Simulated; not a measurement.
## Si: energy above lowest point against volume scale

Results calculated with an electronic-structure code, not measured. Free energy against uniform scaling of the volume at fixed shape and fractions; periodic cell, basis, potentials, k mesh and filling as listed.

The cell before it is scaled or strained (space group I4/mmm, No. 139):
```
Si
1.0
     -1.6269     1.6269     1.3203
      1.6269    -1.6269     1.3203
      1.6269     1.6269    -1.3203
Si
1
Direct
  0.00000 0.00000 0.00000
```

Settings of every row: functional PBE; dispersion none; potentials all-electron LAPW; k mesh 14x14x14; k shift 0x0x0; occupations cold; smearing width 0.2 eV; spin none; relativity scalar.

Limits: coarse k mesh, up to 40 meV an atom off; the cell comes from a prototype or a list of computed structures and needn't be the stable phase.

| row | volume scale | V (Å³/atom) | energy above lowest point (meV/atom) |
| --- | --- | --- | --- |
| 1 | 0.94 | 13.14 | 40.6 |
| 2 | 0.97 | 13.559 | ? |
| 3 | 1 | 13.978 | 4.8 |
| 4 | 1.03 | 14.398 | 0 |
| 5 | 1.06 | 14.817 | 1.9 |

Question: what energy above lowest point should row 2 give?

Worked fit of energy above lowest point. Take u = (V_r/V)^(2/3) − 1 with V_r = 14.188 Å³ an atom, which is twice the finite (Eulerian) strain; such expansions in the strain, on which the Birch-Murnaghan equation of state is built, carry the rest volume and the bulk modulus. The shown rows have u = 0.05249, 0.00999, -0.00975, -0.0285. Least squares give energy above lowest point = 1.43 + 250.9 × u + 9431 × u² meV/atom; a straight line predicts inner rows, each left out in turn, worse (root mean square 9.4 against 0.23 meV/atom). The rows lie off it by 0.0, -0.1, 0.1, 0.0. Its lowest point lies at u = -0.0133, or V = 14.48 Å³ an atom, and the curvature there gives the bulk modulus at fixed shape and fractions, B = (4/9)(1 + u)² E″(u)/V = 90.3 GPa. Letting shape and atoms relax would as a rule lower it, by much in layered, chain or molecular crystals. The withheld row has u = 0.03069, so the fit gives 1.43 + 250.9 × (0.03069) + 9431 × (0.03069)² = 18.0 meV/atom.

The calculation gave 17.8 meV/atom. The fit lies 0.2 meV/atom (1.1 % of the value, 0.49 % of the column's range) above it; its largest miss of a shown row is 0.1 meV/atom.

Time and hardware: 5 timed runs behind this took 6 to 6.4 s of wall time each (median 6.1 s), on one thread of Arm Neoverse V1. The hosts were shared, so the times are rough. The program was a development build.
